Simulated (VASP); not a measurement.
The system is ZrCuSiP.

```xyz
8
Lattice="3.5935 0.0000 0.0000 0.0000 3.5935 0.0000 0.0000 0.0000 9.5264" Properties=species:S:1:pos:R:3 pbc="T T T"
Zr    1.7967    0.0000    2.1779
Zr    0.0000    1.7967    7.3485
Cu    0.0000    0.0000    4.7632
Cu    1.7967    1.7967    4.7632
P     1.7967    0.0000    6.3999
P     0.0000    1.7967    3.1264
Si    0.0000    0.0000    0.0000
Si    1.7967    1.7967    0.0000
```

The cell comes from a database or a generator and needn't be the stable form of this composition.

```yaml
Program: VASP 6.6.1
Task: single point
Functional: PBE
Potentials_or_basis: VASP PAW PBE potentials, release 64 (Zr_sv, Cu, P, Si)
Cutoff: 520 eV
k_mesh: 7 × 7 × 3
Occupations: fermi-dirac, width 0.05 eV
Spin: no spin polarisation
```

On this cell: pressure -0.3 GPa; largest force 0.037 eV/Å; band gap on the k mesh none (metal or under the smearing width).

The same run follows on a disturbed copy (atoms moved at random, drawn with an rms of 0.05 Å):

```
CELL_PARAMETERS angstrom
3.59348 0.00000 0.00000
0.00000 3.59348 0.00000
0.00000 0.00000 9.52638
ATOMIC_POSITIONS crystal
Zr 0.49623 0.99238 0.22888
Zr 0.00543 0.49828 0.77219
Cu 0.00621 0.98505 0.49985
Cu 0.50904 0.50207 0.50496
P 0.49725 0.01143 0.67547
P 0.00396 0.49710 0.32749
Si 0.98845 0.00724 0.00078
Si 0.49545 0.49947 0.00326
```

What changes?

The energy (extrapolated to zero smearing) moves by +5.9 meV/atom; pressure -0.2 GPa; largest force 0.526 eV/Å; band gap on the k mesh none (metal or under the smearing width).

Forces in eV/Å, atoms in the order of the input:
```
Zr   0.143  0.234  0.182
Zr  -0.326  0.345  0.152
Cu  -0.018  0.362  0.016
Cu  -0.079 -0.191 -0.153
P    0.264 -0.423 -0.166
P   -0.174 -0.152  0.175
Si   0.221 -0.212 -0.004
Si  -0.030  0.038 -0.201
```

Stress tensor (GPa, compression positive):
```
-0.32 -0.04  0.00
-0.04 -0.05  0.20
 0.00  0.20 -0.18
```

Cost: of two timed runs behind this (PBE single point; inputs of 8 atoms), the shorter took 1.9 min of wall time and the longer 7.3 min, on one MPI rank of Intel Xeon Platinum 8488C (Sapphire Rapids). Launch command: `mpirun -np 1 vasp_std > vasp.out`. The hosts were shared, so the times are rough.
